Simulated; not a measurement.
## PtS₂: an alloy series on one sublattice

PtS₂, P-3m1, a = 3.583 Å, c = 4.662 Å. The program: PBE+D3(BJ), PAW, 420 eV, Γ-centred 10×8×6 mesh on 6 atoms, Gaussian smearing 0.10 eV; no spin polarisation. Se replaces S on a share x of its sites in ordered cells of 6 atoms, relaxed within their symmetry; both ends keep this structure, and each row is the lowest of the orders tried at that x (1 to 2). The mixing energy is per mixed site over the two ends.

```
    x mixing energy (meV/site) V (Å³/atom)
0.000                       0.0       17.281
0.250                      10.2       17.923
0.500                      10.3       18.684
0.750                         ?            ?
1.000                       0.0       19.793
```

Task: Fit the regular-solution form ΔH = Ω x(1 − x), and V = the straight line between the end volumes + b x(1 − x), to the other rows and predict the missing row.

Result: With w = x(1 − x): x = 0.250, w = 0.1875, ΔH/w = 54, excess volume 0.014; x = 0.500, w = 0.2500, ΔH/w = 41, excess volume 0.147. Least squares through zero (Σ w·y / Σ w²) gives Ω = 45.95 meV and b = 0.4032 Å³. ΔH/w isn't constant, so Ω is only an average. At face value a random solution would unmix below Ω/2k_B = 270 K. The orders tried at one x differ by up to 4 meV/site, and taking the lowest tends to put Ω under a random alloy's. At x = 0.750, w = 0.1875: ΔH = 8.6 meV/site and V = 19.241 Å³/atom (computed 19.184). The run gave 11.1 meV/site, so the fit is 2.5 meV/site too low, within twice the rms miss on the fitted rows (1.4 meV/site): the form describes this series only roughly.

The computed energies at x = 0.250 and 0.750 differ by 0.9 meV/site, though both cells hold the same order with the two species exchanged: a skew, which a form symmetric in x can't hold. Mixing energies of a few meV in a metal also hang on the k mesh. Spin–orbit coupling is left out, which can shift energies with elements as heavy as these.

Cost: 6 runs of about 13 core-minutes in all, on Intel Xeon 6975P-C (Granite Rapids) (shared hosts).